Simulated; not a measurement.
# Al3Pt5: further runs on the relaxed cell

One table from this session's results is given with a row withheld; the runs are named, their logs left out.

Method: DFT PBE, scalar-relativistic, plane waves, PAW.

**Starting point**

It takes space group Pbam (No. 55, orthorhombic). The conventional cell has a = 5.469 Å, b = 10.876 Å, c = 4.001 Å, α = 90.00°, β = 90.00°, γ = 90.00°. Al (site symmetry m) is surrounded by 10 Pt at 2.62 to 2.89 Å. Around Al (site symmetry 2/m) lie 8 Pt at 2.55 to 2.73 Å. Around Pt (site symmetry m) lie 6 Al at 2.58 to 2.89 Å and 6 Pt at 2.82 to 2.93 Å. Pt (site symmetry m) has 5 Al at 2.55 to 2.80 Å and 7 Pt at 2.76 to 2.94 Å as nearest neighbours. Pt (site symmetry 2/m) is surrounded by 6 Al at 2.70 to 2.73 Å and 6 Pt at 2.82 to 2.94 Å.

As a file:

```cif
data_structure
_symmetry_space_group_name_H-M 'Pbam'
_symmetry_Int_Tables_number 55
_cell_length_a 5.4687
_cell_length_b 10.8756
_cell_length_c 4.0009
_cell_angle_alpha 90.000
_cell_angle_beta 90.000
_cell_angle_gamma 90.000
_cell_volume 237.95
loop_
_atom_site_label
_atom_site_type_symbol
_atom_site_symmetry_multiplicity
_atom_site_Wyckoff_symbol
_atom_site_fract_x
_atom_site_fract_y
_atom_site_fract_z
_atom_site_occupancy
Al1 Al 4 h 0.18218 0.63990 0.50000 1
Al2 Al 2 a 0.50000 0.50000 0.00000 1
Pt1 Pt 4 h 0.29270 0.39274 0.50000 1
Pt2 Pt 4 g 0.43043 0.73156 0.00000 1
Pt3 Pt 2 c 0.50000 0.00000 0.00000 1
```

It goes back to an entry of the Materials Project, which need not be the stable form.

It is the result of an earlier relaxation at this level (volume 14.87 Å³/atom; gap on the mesh: none (metal)).

The first run:

input.yaml reads:

```yaml
crystal:
  lattice:
    - [5.4686620529, 0.0, 0.0]
    - [0.0, 10.8756011664, 0.0]
    - [0.0, 0.0, 4.0009228674]
  atoms:
    - { symbol: Al, position: [0.1821788768, 0.6399018084, 0.5] }
    - { symbol: Al, position: [0.8178211232, 0.3600981916, 0.5] }
    - { symbol: Al, position: [0.6821788768, 0.8600981916, 0.5] }
    - { symbol: Al, position: [0.3178211232, 0.1399018084, 0.5] }
    - { symbol: Al, position: [0.5, 0.5, 0.0] }
    - { symbol: Al, position: [0.0, 0.0, 0.0] }
    - { symbol: Pt, position: [0.2926959678, 0.3927420423, 0.5] }
    - { symbol: Pt, position: [0.7073040322, 0.6072579577, 0.5] }
    - { symbol: Pt, position: [0.7926959678, 0.1072579577, 0.5] }
    - { symbol: Pt, position: [0.2073040322, 0.8927420423, 0.5] }
    - { symbol: Pt, position: [0.4304251618, 0.7315579273, 0.0] }
    - { symbol: Pt, position: [0.5695748382, 0.2684420727, 0.0] }
    - { symbol: Pt, position: [0.9304251618, 0.7684420727, 0.0] }
    - { symbol: Pt, position: [0.0695748382, 0.2315579273, 0.0] }
    - { symbol: Pt, position: [0.5, 0.0, 0.0] }
    - { symbol: Pt, position: [0.0, 0.5, 0.0] }
basis:
  ecutwfc: 420
kpoints:
  mp_grid: { grid: [8, 4, 10] }
hamiltonian:
  xc: pbesol
scf:
  occupations: { method: gaussian, width: 0.1 }
output:
  forces: true
  stress: true
  eigenvalues: true
relax:
  adjacent_minimum: "off"
  f_tol: 0.005
  max_steps: 50
  cell: { stress_tol: 0.05 }
```

Command:

```
> dft run input.yaml --threads 8 --pin off --max-ram 22528MiB --backend cpu --events-out ev --progress --plain --runs-dir out
```

Steps of the session up to this table: Relaxing with PBEsol; The cell under PBE+D3(BJ); Relaxing with LDA; Relaxing with r2SCAN.

One table of the session follows, with a row left open; its other results are not shown here.

It belongs to the step «Relaxed cells side by side». 

| functional | a (Å) | b (Å) | c (Å) | volume (Å³/atom) |
| --- | --- | --- | --- | --- |
| PBE | 5.469 | 10.876 | 4.001 | 14.87 |
| PBEsol | ? | ? | ? | ? |
| PBE+D3(BJ) | 5.407 | 10.736 | 3.962 | 14.38 |
| LDA | 5.377 | 10.680 | 3.928 | 14.10 |
| r2SCAN | 5.426 | 10.789 | 3.970 | 14.53 |

Q: Estimate the row for PBEsol from the others.

The run gave: a (Å): 5.413; b (Å): 10.754; c (Å): 3.956; volume (Å³/atom): 14.39. In the column «a (Å)» it lies between PBE+D3(BJ) (5.407) and r2SCAN (5.426).

Wall times with 16 atoms in the input, where recorded: PBEsol cell relaxation, 2.7 min; PBE cell relaxation, 2.9 min; PBE+D3(BJ) cell relaxation, 3 min; LDA cell relaxation, 3.1 min; r2SCAN cell relaxation, 4.3 min. They ran on 8 threads of Intel Xeon at 2.7 GHz. Each time covers all that its run computed. The hosts were shared with other jobs. The program was a development build.
